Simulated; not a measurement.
Task: a charge-density difference against the sublattices of MgTi2, space group R32, with the program, Python API. Give the script and its output. Settings (first run): LDA, PAW, cutoff 460 eV, 6×6×6 k-points, Gaussian smearing of 0.3 eV.

```
Mg Ti
1.0
     2.56673    1.48190    4.88393
    -2.56673    1.48190    4.88393
     0.00000   -2.96381    4.88393
Mg Ti
2 4
Direct
  0.16523 0.16523 0.16523
  0.83477 0.83477 0.83477
  0.34064 0.00000 0.65936
  0.65936 0.34064 0.00000
  0.50000 0.50000 0.50000
  0.00000 0.65936 0.34064
```

The script, `mgti2_drho.py`:
```python
# -*- coding: utf-8 -*-
'''Density difference of MgTi2 against its sublattices.'''

import dft as az
import numpy as np

VECTORS = np.array([
    [2.56673062, 1.48190262, 4.88393319],
    [-2.56673062, 1.48190262, 4.88393319],
    [0.0, -2.96380523, 4.88393319],
])
SITES = [
    ('Mg', (0.16523169, 0.16523169, 0.16523169)),
    ('Mg', (0.83476831, 0.83476831, 0.83476831)),
    ('Ti', (0.34063556, 0.0, 0.65936444)),
    ('Ti', (0.65936444, 0.34063556, 0.0)),
    ('Ti', (0.5, 0.5, 0.5)),
    ('Ti', (0.0, 0.65936444, 0.34063556)),
]


def make_crystal(cell):
    crystal = az.Crystal(lattice=az.Lattice.of(cell))
    for symbol, position in SITES:
        crystal = crystal.atom(symbol, position)
    return crystal


def main():
    # one cutoff and one grid for all runs, so that the fields can be subtracted
    def solve(crystal):
        return (
            crystal.calculation()
            .functional('lda')
            .occupations('gaussian', width=0.3)
            .scf(max_iterations=100)
            .basis(460, grid_basis='typed')
            .kpoints(6, 6, 6)
            .density()
            .run(threads=1)
        )


    whole = solve(make_crystal(VECTORS))
    difference = whole.density().channels[0].density_e_per_ang3.copy()
    binding = whole.report['free_energy_ev']
    for element in ['Mg', 'Ti']:
        part = az.Crystal(lattice=az.Lattice.of(VECTORS))
        for symbol, position in SITES:
            if symbol == element:
                part = part.atom(symbol, position)
        alone = solve(part)
        difference -= alone.density().channels[0].density_e_per_ang3
        binding -= alone.report['free_energy_ev']
        print(f'{element} sublattice: {alone.report["n_electrons"]:g} electrons, {alone.report["n_iterations"]} iterations')

    voxel = abs(np.linalg.det(VECTORS)) / difference.size
    print(f'energy of the crystal less its unpolarised sublattices: {binding / len(SITES):.4f} eV/atom')
    print(f'net charge of the difference {difference.sum() * voxel:.5f} e, charge rearranged {0.5 * np.abs(difference).sum() * voxel:.3f} e')
    print(f'extremes {difference.min():.4f} and {difference.max():.4f} e/A^3')
    for (symbol, position) in SITES:
        index = tuple(int(round(p * n)) % n for p, n in zip(position, difference.shape))
        print(f'  change of the pseudo-density at the grid point nearest {symbol}: {difference[index]:+.4f} e/A^3')
    profile = difference.mean(axis=(0, 1))
    print('planar mean along the third vector:', np.round(profile[:: max(len(profile) // 12, 1)], 4))


if __name__ == '__main__':
    main()
```

Output of `python mgti2_drho.py`:
```text
Mg sublattice: 20 electrons, 7 iterations
Ti sublattice: 48 electrons, 8 iterations
energy of the crystal less its unpolarised sublattices: -1.0482 eV/atom
net charge of the difference -0.00000 e, charge rearranged 0.873 e
extremes -0.1044 and 0.1122 e/A^3
  change of the pseudo-density at the grid point nearest Mg: -0.0474 e/A^3
  change of the pseudo-density at the grid point nearest Mg: -0.0474 e/A^3
  change of the pseudo-density at the grid point nearest Ti: -0.0179 e/A^3
  change of the pseudo-density at the grid point nearest Ti: -0.0179 e/A^3
  change of the pseudo-density at the grid point nearest Ti: -0.0221 e/A^3
  change of the pseudo-density at the grid point nearest Ti: -0.0179 e/A^3
planar mean along the third vector: [ 0.0001 -0.0004  0.0011  0.0027  0.0021 -0.0006 -0.0041 -0.0048 -0.0018
  0.0013  0.0029  0.0017 -0.0002 -0.0001]
```

Caveats:
- These settings explore the input space; cutoff and mesh may be short of convergence.
- The run is spin-unpolarised.
- The mesh is modest for a metal, so energies can be off by several to tens of meV an atom and pressures by half a GPa or more; differences at equal mesh fare better.
- Grid values close to the nuclei reflect the PAW or pseudopotential construction, not the all-electron fields.
- This cell is a computed structure, which may not be the phase found in nature.
- Charge moved counts every rearrangement, bonding and polarisation too, and is no transfer between atoms; the bare sublattices are artificial references. Values near the nuclei depend on the potentials.
- It ran for 22 s on 1 thread of Arm Neoverse V2 (shared host), peak memory 0.44 GiB.
